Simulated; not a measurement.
Se: stiffness from a series of strains

```yaml
crystal:
  lattice:
    - [4.35517, 0.00000, 0.00000]
    - [-2.17758, 3.77169, 0.00000]
    - [0.00000, 0.00000, 4.94945]
  atoms:
    - { symbol: Se, position: [0.21700, 0.00000, 0.16667] }
    - { symbol: Se, position: [0.00000, 0.21700, 0.83333] }
    - { symbol: Se, position: [0.78300, 0.78300, 0.50000] }
```

Atoms are numbered in the order listed.

The cell comes from COD entry 9008579, which wasn't checked; take it as a given geometry.

Level of theory: DFT, PBEsol, all-electron LAPW, scalar-relativistic.

Numerical set-up: a Γ-centred 8×8×6 k mesh, Fermi–Dirac smearing of 0.02 eV, basis error target 1 meV/atom, no spin polarisation.

The strain is applied along the Cartesian axes of the cell as listed (γ is the engineering shear, twice εxy = εyz = εzx). Fractional coordinates are held (clamped ions).

σ is the change of stress from the unstrained cell, whose pressure is 2.88 GPa (positive in compression); in σ tension is positive, so slopes are stress–strain coefficients at that pressure.

Only quantities that a quadratic follows smoothly over the whole series are listed; rougher ones are left out.

| γ | σxy (GPa) | σyz (GPa) |
| --- | --- | --- |
| -0.0200 | 0.22 | -1.10 |
| 0.0000 | 0.00 | 0.00 |
| 0.0100 | -0.11 | 0.53 |
| 0.0200 | -0.23 | 1.06 |

Problem. Fit the series and read off the stiffness at zero strain.

Solution. Least-squares fits y = p0 + p1 x + p2 x² to the rows give σxy (GPa): p1 = -11.2, p2 = -16; σyz (GPa): p1 = 54, p2 = -45.

Problem. One run, at γ = -0.0100, is withheld. Predict its row.

Solution. The fits give 0.11, -0.55; the run gave 0.11, -0.54.

Cost: 5 timed runs behind this (inputs of 3 atoms) needed 69 s to 7.1 min of wall time each (median 6.9 min), on one thread of Arm Neoverse V2 or Intel Xeon 6975P-C (Granite Rapids). Launch command: `dft run input.yaml --threads 1 --pin off --max-ram 4096MiB --backend cpu --events-out ev --progress --plain --runs-dir out`. The hosts were shared with other jobs. The program was a development build.
